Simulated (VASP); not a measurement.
Runs of VASP 6.6.1 on SrMn2P2. The structure is trigonal, space group P-3m1 (No. 164). The conventional cell has a = 3.852 Å, b = 3.852 Å, c = 7.126 Å, α = 90.00°, β = 90.00°, γ = 120.00°. Around Sr (site symmetry -3m) lie 6 P at 3.06 Å. Around Mn (site symmetry 3m) lie 4 P at 2.27 to 2.32 Å. P (site symmetry 3m) has 4 Mn at 2.27 to 2.32 Å as nearest neighbours. The cell is a database's computed one.

| level | potentials or basis | gap on the mesh (eV) | pressure (GPa) | moment (μB) | relaxed volume (Å³/atom) | largest force (eV/Å) |
| --- | --- | --- | --- | --- | --- | --- |
| revPBE | VASP PAW PBE potentials, release 64 (Sr_sv, Mn_pv, P) | none | 0.0 | (a) | 18.82 | - |
| optB88-vdW | VASP PAW PBE potentials, release 64 (Sr_sv, Mn_pv, P) | none | 0.0 | 3.79 | 18.05 | - |
| RPBE | VASP PAW PBE potentials, release 64 (Sr_sv, Mn_pv, P) | none | 0.0 | 4.80 | 19.07 | - |
| AM05 | VASP PAW PBE potentials, release 64 (Sr_sv, Mn_pv, P) | none | 0.0 | 3.48 | 17.39 | - |
| PW91 | VASP PAW PBE potentials, release 64 (Sr_sv, Mn_pv, P) | none | 0.0 | 3.65 | 18.11 | - |
| PBE | VASP PAW PBE potentials, release 64 (Sr_sv, Mn_pv, P) | none | 0.0 | 4.09 | 18.24 | 0.01 |
| PBEsol | VASP PAW PBE potentials, release 64 (Sr_sv, Mn_pv, P) | none | -0.1 | 3.56 | 17.41 | - |
| BLYP | VASP PAW PBE potentials, release 64 (Sr_sv, Mn_pv, P) | none | 0.0 | 4.67 | 19.41 | - |
| LDA | VASP PAW LDA potentials, release 64 (Sr_sv, Mn_pv, P) | none | 0.0 | (b) | 16.71 | 0.01 |

Alike in all rows: task relaxation of cell and atoms; spin collinear, ferromagnetic start; cell relaxed; k mesh 6 × 6 × 3; cutoff (eV) 600; smearing fermi-dirac 0.05 eV.

Question: Estimate the missing entries.

Answer: (a) 4.63; (b) 2.38.

Caveats: only a ferromagnetic start was run, and an antiferromagnetic order may lie lower in energy; the PAW data sets were made with another functional, which shifts forces and pressure a little (some runs); the moment fell far below its start of 4 μB, so a state of higher moment may lie lower in energy (some runs).

A k mesh can miss the band edges, and the runs leave out spin-orbit coupling on Sr.

A gap of «none» marks a metal or a gap under the smearing width.

Time and hardware: 9 timed runs behind this (inputs of 5 atoms) needed 11 to 21 min of wall time each (median 13 min), on one MPI rank of Intel Xeon Platinum 8259CL (Skylake/Cascade Lake). For example: PBEsol cell relaxation, 11 min; revPBE cell relaxation, 12 min; PBE cell relaxation, 12 min; BLYP cell relaxation, 14 min; PW91 cell relaxation, 14 min; optB88-vdW cell relaxation, 21 min. Launch command: `mpirun -np 1 vasp_std > vasp.out`. The times give a sense of scale, and aren't a controlled comparison. The hosts were shared, so the times are rough.
